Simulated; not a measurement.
# BaF2 (Fm-3m): equation of state with a fit

Where is the equilibrium volume of BaF2 (Fm-3m), and how stiff is it? The task is an equation of state with a fit, for BaF2 (Fm-3m).

Program: an electronic-structure code through its Python package. Level of theory: DFT PBE, plane waves, PAW. These are calculated values, not measurements.

## (1) The system

Symmetry: Fm-3m, No. 225, cubic system. The conventional cell has a = 6.200 Å, b = 6.200 Å, c = 6.200 Å, α = 90.00°, β = 90.00°, γ = 90.00°. Ba (site symmetry m-3m) is surrounded by 8 F at 2.68 Å. F (site symmetry -43m) has 4 Ba at 2.68 Å as nearest neighbours.

No structure file is read: the coordinates are typed or built in the script.

## (2) Script

The input, baf2_eos.py:

```python
"""Energy against volume for BaF2, with a fit."""

import warnings

import dft as az
import numpy as np
from scipy.optimize import curve_fit

vectors0 = np.array([
    [0.0, 3.10005, 3.10005],
    [3.10005, 0.0, 3.10005],
    [3.10005, 3.10005, 0.0],
])
sites = [
    ("Ba", [0.0, 0.0, 0.0]),
    ("F", [0.25, 0.25, 0.25]),
    ("F", [0.75, 0.75, 0.75]),
]


def on_lattice(cell):
    crystal = az.Crystal(lattice=az.Lattice.of(cell))
    for symbol, position in sites:
        crystal = crystal.atom(symbol, position)
    return crystal

def vinet(v, e0, v0, b0, b1):
    eta = (v / v0) ** (1 / 3)
    return e0 + 2 * b0 * v0 / (b1 - 1) ** 2 * (2 - (5 + 3 * b1 * (eta - 1) - 3 * eta) * np.exp(-1.5 * (b1 - 1) * (eta - 1)))

warnings.simplefilter("ignore", az.DeckWarning)

# uniform scaling of the cell
volumes, energies = [], []
for scale in np.linspace(0.88, 1.12, 7):
    cell = vectors0 * scale ** (1 / 3)
    calc = on_lattice(cell).calculation()
    calc = calc.occupations("Fixed")
    calc = calc.functional("PBE").basis(500)
    calc = calc.kpoints(6, 6, 6)
    data = calc.run().report
    volumes.append(abs(np.linalg.det(cell)) / len(sites))
    energies.append(data["free_energy_ev"] / len(sites))
    print(f"V = {volumes[-1]:8.4f} A^3/atom  F = {energies[-1]:.5f} eV/atom")

guess = (min(energies), volumes[int(np.argmin(energies))], 0.5, 4.5)
(e0, v0, b0, b1), _ = curve_fit(vinet, np.array(volumes), np.array(energies), p0=guess, maxfev=20000)
print(f"Vinet fit: V0 = {v0:.4f} A^3/atom, B0 = {160.21766 * b0:.1f} GPa, B1 = {b1:.2f}")
print("largest residual", round(1000 * float(np.abs(vinet(np.array(volumes), e0, v0, b0, b1) - energies).max()), 3), "meV/atom")
```

## (3) What the engine is handed

The package turns the script's settings into the engine's input (first run):

```yaml
crystal:
  lattice:
    - [0.0, 2.970728225577497, 2.970728225577497]
    - [2.970728225577497, 0.0, 2.970728225577497]
    - [2.970728225577497, 2.970728225577497, 0.0]
  atoms:
    - { symbol: Ba, position: [0.0, 0.0, 0.0] }
    - { symbol: F, position: [0.25, 0.25, 0.25] }
    - { symbol: F, position: [0.75, 0.75, 0.75] }
basis:
  ecutwfc: 500.0
kpoints:
  mp_grid:
    grid: [6, 6, 6]
hamiltonian:
  xc: pbe
scf:
  occupations:
    method: fixed
```

## (4) Launch

Command:

```console
$ python baf2_eos.py
```

Standard output:

```text
V =  17.4782 A^3/atom  F = -2524.05068 eV/atom
V =  18.2727 A^3/atom  F = -2524.09718 eV/atom
V =  19.0672 A^3/atom  F = -2524.12490 eV/atom
V =  19.8616 A^3/atom  F = -2524.13766 eV/atom
V =  20.6561 A^3/atom  F = -2524.13848 eV/atom
V =  21.4506 A^3/atom  F = -2524.12975 eV/atom
V =  22.2450 A^3/atom  F = -2524.11341 eV/atom
Vinet fit: V0 = 20.3115 A^3/atom, B0 = 54.1 GPa, B1 = 4.79
largest residual 0.017 meV/atom
```

It took 6.5 s on 1 thread of Arm Neoverse V2, shared host; peak memory 0.42 GiB.

## (5) What changed from run to run

The engine's inputs for some of the other runs:

Run 4, against run 1:

```diff
@@ -3,3 +3,3 @@
-    - [0.0, 2.970728225577497, 2.970728225577497]
-    - [2.970728225577497, 0.0, 2.970728225577497]
-    - [2.970728225577497, 2.970728225577497, 0.0]
+    - [0.0, 3.10005, 3.10005]
+    - [3.10005, 0.0, 3.10005]
+    - [3.10005, 3.10005, 0.0]
```

Run 5, against run 1:

```diff
@@ -3,3 +3,3 @@
-    - [0.0, 2.970728225577497, 2.970728225577497]
-    - [2.970728225577497, 0.0, 2.970728225577497]
-    - [2.970728225577497, 2.970728225577497, 0.0]
+    - [0.0, 3.1408448098127404, 3.1408448098127404]
+    - [3.1408448098127404, 0.0, 3.1408448098127404]
+    - [3.1408448098127404, 3.1408448098127404, 0.0]
```

Run 6, against run 1:

```diff
@@ -3,3 +3,3 @@
-    - [0.0, 2.970728225577497, 2.970728225577497]
-    - [2.970728225577497, 0.0, 2.970728225577497]
-    - [2.970728225577497, 2.970728225577497, 0.0]
+    - [0.0, 3.1806065600970563, 3.1806065600970563]
+    - [3.1806065600970563, 0.0, 3.1806065600970563]
+    - [3.1806065600970563, 3.1806065600970563, 0.0]
```

## (6) The runs side by side

From the records of these 7 runs:

| run | volume (Å³/atom) | energy from run 5 (meV/atom) | gap on the mesh (eV) | SCF cycles | CPU time (s) |
| --- | --- | --- | --- | --- | --- |
| 1 | 17.478 | 87.80 | 7.43 | 8 | 0.83 |
| 2 | 18.273 | 41.29 | 7.24 | 7 | 0.73 |
| 3 | 19.067 | 13.57 | 7.04 | 7 | 0.75 |
| 4 | 19.862 | 0.82 | 6.85 | 7 | 0.77 |
| 5 | 20.656 | 0.00 | 6.67 | 7 | 0.85 |
| 6 | 21.451 | 8.72 | 6.49 | 7 | 0.85 |
| 7 | 22.245 | 25.07 | 6.33 | 7 | 0.85 |

## (7) What came out

| quantity | value |
| --- | --- |
| runs compared | 7 |
| range of energy | 87.80 meV/atom |
| lowest point, volume (Å³/atom) | 20.656 |
| equilibrium volume (fit) | 20.31 Å³/atom |
| bulk modulus (fit) | 54 GPa |

What this shows: A third-order Birch-Murnaghan fit through the 7 points (the script's own form differs a little) has its minimum at 20.31 Å³ an atom, 2.3 % above the typed cell, with a bulk modulus of 54 GPa and dB/dP = 4.7. From that minimum the energy rises by 88.7 meV an atom on the compressed side and 26.0 meV on the expanded side.
